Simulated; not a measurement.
The system is LaSe.

```
La Se
1.0
     0.00000    3.03000    3.03000
     3.03000    0.00000    3.03000
     3.03000    3.03000    0.00000
La Se
1 1
Direct
  0.00000 0.00000 0.00000
  0.50000 0.50000 0.50000
```

| Item | Value |
| --- | --- |
| Program | unnamed code |
| Task | relaxation of cell and atoms |
| Functional | PBEsol |
| Potentials or basis | all-electron LAPW, scalar-relativistic |
| Basis error allowed | 0.001 eV/atom |
| k mesh | 8 × 8 × 8 |
| Occupations | fermi-dirac, width 0.05 eV |
| Spin | no spin polarisation |

At the start: volume 27.82 Å³/atom.

**Question.** Where does the relaxation end?

**Answer.** Over 4 steps the energy falls by 2.4 meV/atom and the volume is 27.29 Å³/atom (-1.9 %); space group Fm-3m (No. 225, to 0.05 Å).

The path:
| step | energy change (eV) | largest force (eV/Å) | volume (Å³) |
| --- | --- | --- | --- |
| 1 | 0.0000 | 0.0000 | 55.64 |
| 2 | -0.0047 | 0.0000 | 54.62 |
| 3 | -0.0047 | 0.0000 | 54.58 |
| 4 | -0.0047 | 0.0000 | 54.58 |

Final structure:
```
CELL_PARAMETERS angstrom
0.00000 3.01072 3.01072
3.01072 0.00000 3.01072
3.01072 3.01072 0.00000
ATOMIC_POSITIONS crystal
La 0.00000 0.00000 0.00000
Se 0.50000 0.50000 0.50000
```

The PBEsol cell relaxation behind this (2 atoms in its input) took 15 s of wall time on 2 threads of Arm Neoverse V1, with a peak memory of 0.31 GiB. The command was `dft run input.yaml --threads 2 --pin off --max-ram 6144MiB --backend cpu --events-out ev --progress --plain --runs-dir out`. The host was shared, and the program was a development build.
